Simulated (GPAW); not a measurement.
Runs of GPAW 26.7.0 on KTaO3. Symmetry: Pm-3m, No. 221, cubic system. The conventional cell has a = 3.988 Å, b = 3.988 Å, c = 3.988 Å, α = 90.00°, β = 90.00°, γ = 90.00°. Around Ta (site symmetry m-3m) lie 6 O at 1.99 Å. K (site symmetry m-3m) has 12 O at 2.82 Å as nearest neighbours. Around O (site symmetry 4/mmm) lie 2 Ta at 1.99 Å. 

| task | level | potentials or basis | cell | k mesh | optimizer | fmax | max steps | convergence | band path | gap on the mesh (eV) | pressure (GPa) | relaxed volume (Å³/atom) |
| --- | --- | --- | --- | --- | --- | --- | --- | --- | --- | --- | --- | --- |
| relaxation of cell and atoms | PBEsol+D3 | PAW data sets generated in the run's folder for this functional, pw | relaxed | 7 × 7 × 7 | BFGS | 0.02 eV/Å | 60 | density=1e-05 forces=0.0001 | - | 2.16 | 0.0 | (b) |
| relaxation of cell and atoms | PBEsol+D3(BJ) | PAW data sets generated in the run's folder for this functional, pw | relaxed | 7 × 7 × 7 | BFGS | 0.02 eV/Å | 60 | density=1e-05 forces=0.0001 | - | 2.18 | 0.0 | 12.50 |
| relaxation of cell and atoms | PBEsol+D3(BJ)+ATM | PAW data sets generated in the run's folder for this functional, pw | relaxed | 7 × 7 × 7 | BFGS | 0.02 eV/Å | 60 | density=1e-05 forces=0.0001 | - | (a) | 0.0 | 12.52 |
| band structure | PBE | PAW data sets generated in the run's folder for this functional, pw | as given | 6 × 6 × 6 | - | - | - | - | GXMGRX,MR | 2.18 | 6.1 | - |
| relaxation of cell and atoms | PBEsol+D4 | PAW data sets generated in the run's folder for this functional, pw | relaxed | 7 × 7 × 7 | BFGS | 0.02 eV/Å | 60 | density=1e-05 forces=0.0001 | - | 2.16 | 0.0 | 12.61 |
| relaxation of cell and atoms | PBEsol | PAW data sets generated in the run's folder for this functional, pw | relaxed | 7 × 7 × 7 | BFGS | 0.02 eV/Å | 60 | density=1e-05 forces=0.0001 | - | 2.15 | -0.1 | - |

Alike in all rows: no spin polarisation; cutoff (eV) 800; smearing fermi-dirac 0.05 eV.

Problem. Fill in the values left out.

Solution. (a) 2.17; (b) 12.59.

Caveats: spin-orbit coupling is left out, which moves the levels of the heavy elements; the real-space grid changes only in steps as the cell moves (some runs); an odd mesh through Γ misses points on the zone boundary, where band edges often lie (some runs); the relaxation stopped at its first step, so nothing moved (some runs).

A k mesh can miss the band edges, and the runs leave out spin-orbit coupling on Ta.

Cost: 6 timed runs behind this (inputs of 5 atoms) took 56 s to 2.5 min of wall time each (median 2.2 min), on one thread of Arm Neoverse V1 or Intel Xeon 6975P-C (Granite Rapids). For example: PBEsol cell relaxation, 56 s; PBE band structure, 96 s; PBEsol+D3 cell relaxation, 2.1 min; PBEsol+D4 cell relaxation, 2.2 min; PBEsol+D3(BJ) cell relaxation, 2.3 min. This isn't a like-for-like benchmark. The hosts were shared with other jobs, which can slow a run.
